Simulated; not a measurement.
SnSeS:

```
Sn Se S
1.0
     3.76020    0.00000    0.00000
    -1.88010    3.25643    0.00000
     0.00000    0.00000    6.36403
Sn Se S
1 1 1
Direct
  0.33333 0.66667 0.00765
  0.00000 0.00000 0.75771
  0.66667 0.33333 0.23464
```

The cell comes from a database or a generator and needn't be the stable form of this composition.

Program: an electronic-structure code. Alike in all runs: task band structure; potentials or basis all-electron LAPW, scalar-relativistic; no spin polarisation; cell as given; k mesh 8 × 8 × 4; smearing fermi-dirac 0.05 eV; basis error allowed 0.002 eV/atom.

Order these runs on this cell by their pressure, lowest first.
A. level PBEsol; cutoff (eV) 236
B. level PBE; cutoff (eV) 236
C. level LDA; cutoff (eV) 237

C (-2.3 GPa), A (-0.7 GPa), B (2.0 GPa).

Caveats: this functional lacks dispersion, which binds the layers, so the pressure and a relaxed spacing across them are unreliable (some runs).

Wall time of the runs with 3 atoms in the input: LDA band structure, 25 s; PBEsol band structure, 25 s; PBE band structure, 26 s. They ran on 2 threads of Arm Neoverse V1. Each time covers all that its run computed. The hosts were shared, so the times are rough. The program was a development build.
